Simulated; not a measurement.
# LuAs: restoring forces

Aim: deform LuAs (atom 1 (Lu) moved by (0.141, 0.141, 0.000) Å) and compute stress, forces and field gradients with LAPW, PAW and all-electron datasets made for the crystal.

Computed with an electronic-structure code (DFT r²SCAN, scalar-relativistic, unless a step's input says otherwise).

1 further run of the same task is left out (it didn't finish).

**1. The starting structure**

The structure is cubic, space group Fm-3m (No. 225). The conventional cell has a = 5.676 Å, b = 5.676 Å, c = 5.676 Å, α = 90.00°, β = 90.00°, γ = 90.00°. Lu (site symmetry m-3m) has 6 As at 2.84 Å as nearest neighbours. Around As (site symmetry m-3m) lie 6 Lu at 2.84 Å.

As a file:

```cif
data_structure
_symmetry_space_group_name_H-M 'Fm-3m'
_symmetry_Int_Tables_number 225
_cell_length_a 5.6764
_cell_length_b 5.6764
_cell_length_c 5.6764
_cell_angle_alpha 90.000
_cell_angle_beta 90.000
_cell_angle_gamma 90.000
_cell_volume 182.90
loop_
_atom_site_label
_atom_site_type_symbol
_atom_site_symmetry_multiplicity
_atom_site_Wyckoff_symbol
_atom_site_fract_x
_atom_site_fract_y
_atom_site_fract_z
_atom_site_occupancy
Lu1 Lu 4 b 0.50000 0.00000 0.00000 1
As1 As 4 a 0.00000 0.00000 0.00000 1
```

The file gives the conventional cell by its symmetry; the runs use the cell typed in the input.

Atoms are numbered in the order of the input: Lu1, As2.

**2. The deformed structure**

Space group Fm-3m before, Imm2 after.

**3. LAPW, all electrons**

input.yaml reads:

```yaml
crystal:
  lattice:
    - [0.0, 2.838190747, 2.838190747]
    - [2.838190747, 0.0, 2.838190747]
    - [2.838190747, 2.838190747, 0.0]
  atoms:
    - { symbol: Lu, position: [0.5, 0.5, 0.5498278701] }
    - { symbol: As, position: [0.0, 0.0, 0.0] }
kpoints:
  mp_grid: { grid: [10, 10, 10] }
scf:
  occupations: { method: fermi_dirac, width: 0.08 }
hamiltonian:
  xc: r2scan
  pseudopotentials: { kind: all_electron, lapw: { basis_error: 0.0005 } }
output:
  forces: true
  stress: true
  eigenvalues: true
```

Launch:

```sh
dft run input.yaml --threads 1 --pin off --max-ram 2048MiB --backend cpu --events-out ev --progress --plain --runs-dir out
```

**4. PAW on the default files**

input.yaml: that of step 3 with these lines changed.

```diff
@@ -14,3 +14,3 @@
   xc: r2scan
-  pseudopotentials: { kind: all_electron, lapw: { basis_error: 0.0005 } }
+  pseudopotentials: { kind: paw }
 output:
@@ -19 +19,2 @@
   eigenvalues: true
+  efg: { contact_densities: true }
```

**5. All-electron PAW on datasets made for the crystal**

input.yaml: that of step 4 with these lines changed.

```diff
@@ -14,3 +14,3 @@
   xc: r2scan
-  pseudopotentials: { kind: paw }
+  pseudopotentials: { kind: all_electron, datasets: crystal }
 output:
```

(Steps that only read results are left out.)

What does the calculation give? Wanted: pressure; largest shear or deviatoric stress; force on Lu1 along the move.

The runs gave:

| quantity | value |
| --- | --- |
| pressure | LAPW 1.32, PAW 1.35, crystal datasets 1.33 GPa |
| largest shear or deviatoric stress (LAPW) | 1.58 GPa |
| force on Lu1 along the move | -1.074 eV/Å |

The force on Lu1 points against the move, a stiffness of 5.37 eV/Å² with all periodic images moving together. No run of the undeformed cell stands beside it, so the pressure holds what the given cell had before the change. PAW: stress within 0.03 GPa of LAPW, forces within 1 meV/Å. Crystal datasets: stress within 0.01 GPa of LAPW, forces within 1 meV/Å. Spin-orbit coupling is left out, though the cell holds Lu; in elements this heavy it can shift bands and gaps by tenths of an eV.

Timing: 3 timed runs behind this (inputs of 2 atoms) needed 61 s to 3.1 min of wall time each, on one thread of Arm Neoverse V1. The hosts were shared, and the program was a development build.
